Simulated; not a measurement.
Rigid (001) slab of BN, space group P6_3/mmc (No. 194):

```yaml
crystal:
  lattice:
    - [5.01288, 0.00000, 0.00000]
    - [-2.50644, 4.34128, 0.00000]
    - [0.00000, 0.00000, 23.61685]
  atoms:
    - { symbol: B, position: [0.16667, 0.33333, 0.35991] }
    - { symbol: B, position: [0.16667, 0.83333, 0.35991] }
    - { symbol: B, position: [0.66667, 0.33333, 0.35991] }
    - { symbol: B, position: [0.66667, 0.83333, 0.35991] }
    - { symbol: N, position: [0.33333, 0.16667, 0.35991] }
    - { symbol: N, position: [0.33333, 0.66667, 0.35991] }
    - { symbol: N, position: [0.83333, 0.16667, 0.35991] }
    - { symbol: N, position: [0.83333, 0.66667, 0.35991] }
    - { symbol: B, position: [0.33333, 0.16667, 0.50000] }
    - { symbol: B, position: [0.33333, 0.66667, 0.50000] }
    - { symbol: B, position: [0.83333, 0.16667, 0.50000] }
    - { symbol: B, position: [0.83333, 0.66667, 0.50000] }
    - { symbol: N, position: [0.16667, 0.33333, 0.50000] }
    - { symbol: N, position: [0.16667, 0.83333, 0.50000] }
    - { symbol: N, position: [0.66667, 0.33333, 0.50000] }
    - { symbol: N, position: [0.66667, 0.83333, 0.50000] }
    - { symbol: B, position: [0.16667, 0.33333, 0.64009] }
    - { symbol: B, position: [0.16667, 0.83333, 0.64009] }
    - { symbol: B, position: [0.66667, 0.33333, 0.64009] }
    - { symbol: B, position: [0.66667, 0.83333, 0.64009] }
    - { symbol: N, position: [0.33333, 0.16667, 0.64009] }
    - { symbol: N, position: [0.33333, 0.66667, 0.64009] }
    - { symbol: N, position: [0.83333, 0.16667, 0.64009] }
    - { symbol: N, position: [0.83333, 0.66667, 0.64009] }
```

Level of theory: DFT PBE+D3(BJ), scalar-relativistic, plane waves, PAW. Cutoff 420 eV; k points 6×6×1 on the computed 25-atom cell (Γ-centred); Gaussian smearing, width 0.05 eV; collinear spin. The cell repeats along c with a dipole correction in the vacuum.

An adatom of Li is held over the places (i/3, j/3) of the 1×1 surface cell, counted from the highest atom (B), and only its height relaxes; one adatom per 21.8 Å². This grid misses the bridge places.

Heights over the highest slab atom in Å:

| i | j=0 | j=1 | j=2 |
| --- | --- | --- | --- |
| 0 | 3.22 | 3.18 | 3.18 |
| 1 | 3.18 | 3.18 | 3.18 |
| 2 | 3.18 | 3.16 | 3.18 |

(1) Among these places, where is the adatom most and least stable, and how far apart in energy?

An atom lies near a switch of its D3 coefficient C6 between reference coordination numbers, so the dispersion energy changes steeply there and can make or shift the minimum.

## Answers

(1) Lowest at (i, j) = (1, 2); highest at (0, 0), 0.01 eV above. All energies in eV:

```csv
i,j=0,j=1,j=2
0,0.01,0.00,0.00
1,0.00,0.00,0.00
2,0.00,0.00,0.00
```

Wall-clock times, where recorded: PBE+D3(BJ) cell relaxation (4 atoms), 2.4 s; PBE+D3(BJ) relaxation (5 runs, 24 to 25 atoms), 9.8 s to 13 min each. They ran on 4 threads of various Arm Neoverse and Intel Xeon processors. Launch command of the longest: `dft run input.yaml --threads 4 --pin off --max-ram 10240MiB --backend cpu --events-out ev --progress --plain --runs-dir out`. The times give a sense of scale, and aren't a controlled comparison. The hosts were shared, and the program was a development build.
